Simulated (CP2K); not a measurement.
Runs of CP2K 2026.2 on HgBr (Kuzminite). It takes space group I4/mmm (No. 139, tetragonal). Conventional cell: a = 4.660 Å, b = 4.660 Å, c = 11.120 Å, α = 90.00°, β = 90.00°, γ = 90.00°. Hg (site symmetry 4mm) is surrounded by 1 Br at 2.57 Å and 1 Hg at 2.58 Å. Br (site symmetry 4mm) has 1 Hg at 2.57 Å as nearest neighbours. 

```csv
level,potentials or basis,smearing,EPS_DEFAULT,NGRIDS,points a segment of the path (NPOINTS),bands added on the path,CUTOFF of the grids,gap on the mesh (eV),pressure (GPa),largest force (eV/Å)
TB-mBJ,"POTENTIAL_UZH Hg GTH-PBE-q12, Br GTH-PBE-q7; TZVP-MOLOPT-PBE-GTH basis",fermi-dirac 0.0259 eV,1.0E-9,5,8,4,675 Ry,2.14,-,-
r2SCAN,"POTENTIAL_UZH Hg GTH-SCAN-q12, Br GTH-SCAN-q7; TZVP-MOLOPT-SCAN-GTH basis",fermi-dirac 0.05 eV,1.0E-9,4,8,4,675 Ry,2.23,(c),0.09
PBEsol,"POTENTIAL_UZH Hg GTH-PBE-q12, Br GTH-PBE-q7; TZVP-MOLOPT-PBE-GTH basis",fermi-dirac 0.1 eV,1.0E-10,4,8,6,450 Ry,(a),0.6,0.15
LDA,"GTH_POTENTIALS Hg GTH-PADE-q12, Br GTH-PADE-q7; TZVP-MOLOPT-PBE-GTH basis",fermi-dirac 0.05 eV,1.0E-9,5,10,6,450 Ry,1.82,(b),0.11
```

Alike in all rows: task band structure; no spin polarisation; cell as given; k mesh 8 × 8 × 8.

Problem. Fill in the values left out.

Solution. (a) 1.88; (b) -1.7; (c) 0.9.

Caveats: spin-orbit coupling is left out, which moves the levels of the heavy elements; the basis of atomic orbitals isn't converged, which shifts pressures, moduli and gaps; the potentials were made for another functional, which shifts forces and pressure (some runs); the mesh misses the band edges, which the band path finds closer together (some runs); this is a model potential without an energy functional, so only levels have meaning (some runs); this functional lacks dispersion, which binds the layers, so the pressure and a relaxed spacing across them are unreliable (some runs).

A k mesh can miss the band edges, and the runs leave out spin-orbit coupling on Br, Hg.

Wall time of the runs with 4 atoms in the input: LDA band structure, 25 s; PBEsol band structure, 30 s; r2SCAN band structure, 45 s; TB-mBJ band structure, 60 s. They ran on 4 MPI ranks of Arm Neoverse V2. Launch command: `OMP_NUM_THREADS=1 mpirun -n 4 cp2k.psmp -i hgbr_bands.inp -o hgbr_bands.out`. The times give a sense of scale, and aren't a controlled comparison. The hosts were shared with other jobs.
